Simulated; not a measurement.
CuPd under changes of volume

One of the cells (13.408 Å³/atom); the others are scaled copies at fixed shape and fractional positions:

```xyz
2
Lattice="1.3546 0.7821 4.2190 -1.3546 0.7821 4.2190 0.0000 -1.5641 4.2190" Properties=species:S:1:pos:R:3 pbc="T T T"
Pd    0.0000    0.0000    6.3284
Cu    0.0000    0.0000    0.0000
```

The cell comes from a database or a generator and needn't be the stable form of this composition.

| Item | Value |
| --- | --- |
| Program | unnamed code |
| Functional | PBEsol |
| Potentials or basis | all-electron LAPW, scalar-relativistic |
| Cutoff | 308 eV (chosen from the basis error) |
| Basis error allowed | 0.0005 eV/atom |
| k mesh | 11 × 11 × 11 |
| Occupations | fermi-dirac, width 0.05 eV |
| Spin | no spin polarisation |

```csv
volume (Å³/atom),energy over the lowest point (meV/atom),pressure (GPa)
12.604,11.83,8.0
12.872,2.36,3.5
13.140,0.00,-0.5
13.408,?,?
13.676,13.38,-7.1
13.945,27.70,-9.8
14.213,46.27,-12.2
```

Task: What does the run at 13.408 Å³/atom give?

Result: Energy over the lowest point 3.93 meV/atom; pressure -4.0 GPa.

Worked out: A Birch-Murnaghan fit of order 3 (a polynomial in V^(-2/3)) to the other rows has its minimum at 13.10 Å³/atom with B0 = V·E''(V) = 186 GPa and B' = 5.3 at fixed shape and positions, which overstates the stiffness. It gives 3.93 meV/atom at 13.408 Å³/atom, against the run's 3.93, and -dE/dV = -4.1 GPa, against -4.0.

Energies are extrapolated to zero smearing.

Time and hardware: 7 timed runs behind this (PBEsol single point; inputs of 2 atoms) needed 41 to 52 s of wall time each (median 46 s), on one thread of AMD EPYC 7R43 (Zen 3). Launch command: `dft run input.yaml --threads 1 --pin off --max-ram 3072MiB --backend cpu --events-out ev --progress --plain --runs-dir out`. The hosts were shared, so the times are rough. The program was a development build.
